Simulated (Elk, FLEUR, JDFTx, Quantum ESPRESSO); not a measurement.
BAs: energy against volume and a worked fit

It takes space group F-43m (No. 216, cubic). The conventional cell has a = 4.777 Å, b = 4.777 Å, c = 4.777 Å, α = 90.00°, β = 90.00°, γ = 90.00°. As (site symmetry -43m) is surrounded by 4 B at 2.07 Å. B (site symmetry -43m) is surrounded by 4 As at 2.07 Å.

The cell was scaled at fixed shape and fractions and run with Elk, all-electron APW+lo, large basis; LDA, k mesh 10 × 10 × 10 on the cell of 2 atoms, fermi-dirac occupations of 0.05 eV, no spin polarisation, no spin-orbit coupling. Energies are those that the program minimises, any entropy of the smearing included.

```csv
V (Å³/atom),energy over the lowest row (meV/atom)
12.8087,6.80
13.0812,?
13.3537,0.00
13.6262,4.30
13.8988,13.06
14.1713,25.83
14.4438,42.22
```

Problem. Fit the third-order Birch-Murnaghan form, give V0, B0 and B′, and predict the energy left open.

Solution. With y = (V0/V)^(2/3), E = E0 + (9 V0 B0/16) [(y - 1)³ B′ + (y - 1)² (6 - 4y)]. Least squares through the rows shown give V0 = 13.2505 Å³/atom, E0 = -0.36 meV, B0 = 147.1 GPa (1 eV/Å³ = 160.218 GPa) and B′ = 4.11, with a largest miss of 0.00 meV. At V = 13.0812 the form with these constants gives 0.65 meV; the run gave 0.65 meV an atom. Other set-ups at this level, from all their volumes (Å³/atom, GPa): FLEUR, all-electron, FLAPW: V0 13.236, B0 147.5; JDFTx, PseudoDojo-SR-LDA-0.4.1-standard: V0 13.245, B0 146.8; Quantum ESPRESSO, PseudoDojo 0.4.1 SR LDA standard: V0 13.245, B0 146.8. Measured volume: 13.62 Å³/atom at 300 K (arxiv:1906.04101), so the fit lies -2.7 % from it. Measured modulus: 148 GPa (arxiv:1911.11281, doi:10.1063/1.5116025), so the fit lies -0.6 % from it. The runs are for a static lattice.

Wall time of the runs with 2 atoms in the input, where recorded: LDA equation of state in Quantum ESPRESSO, 2.9 min on one thread of Arm Neoverse V1. The hosts were shared with other jobs, which can slow a run. The version of Quantum ESPRESSO was 7.5.
